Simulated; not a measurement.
Crystal: NiI2.

```xyz
3
Lattice="1.9460 1.1235 6.5447 -1.9460 1.1235 6.5447 0.0000 -2.2470 6.5447" Properties=species:S:1:pos:R:3 pbc="T T T"
I     0.0000    0.0000   14.7255
I     0.0000    0.0000    4.9085
Ni    0.0000    0.0000    0.0000
```

Base run:

| Property | Result |
| --- | --- |
| Program | unnamed code |
| Functional | PBEsol |
| Potentials or basis | built-in PAW |
| Cutoff | 420 eV |
| Density cutoff | 1680 eV |
| k mesh | 6 × 6 × 6 |
| Occupations | fermi-dirac, width 0.05 eV |
| Spin | non-collinear spin, ferromagnetic start, spin-orbit coupling |
| Starting moments | [[0.0, 0.0, 0.0], [0.0, 0.0, 0.0], [0.707, 0.707, 0.0]] μB |

Its results: band gap on the k mesh none (metal or under the smearing width); pressure -3.4 GPa; net moment 1.83 μB per cell; largest force 0.996 eV/Å.

Problem. The run is repeated on the same cell with these changes: functional from PBEsol to LDA. What comes out?

Solution. Band gap on the k mesh none (metal or under the smearing width); pressure -5.6 GPa; net moment 1.63 μB per cell; largest force 1.137 eV/Å.

LDA binds more tightly than PBEsol, so the same cell stands under less pressure.

Caveats: semilocal functionals often make such compounds metallic where correlation or magnetic order opens a gap, which also shifts bond lengths; the PAW data sets come from PBE, with cores solved anew for the run's functional, which leaves a small shift of forces and pressure; forces of over 1 eV/Å show positions far from the minimum, so gaps and moduli don't describe the material at rest (some runs).

Not every run made on this cell is shown here.

Wall times with 3 atoms in the input: PBEsol band structure with spin-orbit coupling, 11 min; LDA band structure with spin-orbit coupling, 12 min. They ran on 2 threads of Intel Xeon at 2.5 GHz (Skylake/Cascade Lake). Launch command: `dft run input.yaml --threads 2 --pin off --max-ram 5632MiB --backend cpu --events-out ev --progress --plain --runs-dir out`. Each time covers all that its run computed. The hosts were shared, and the program was a development build.
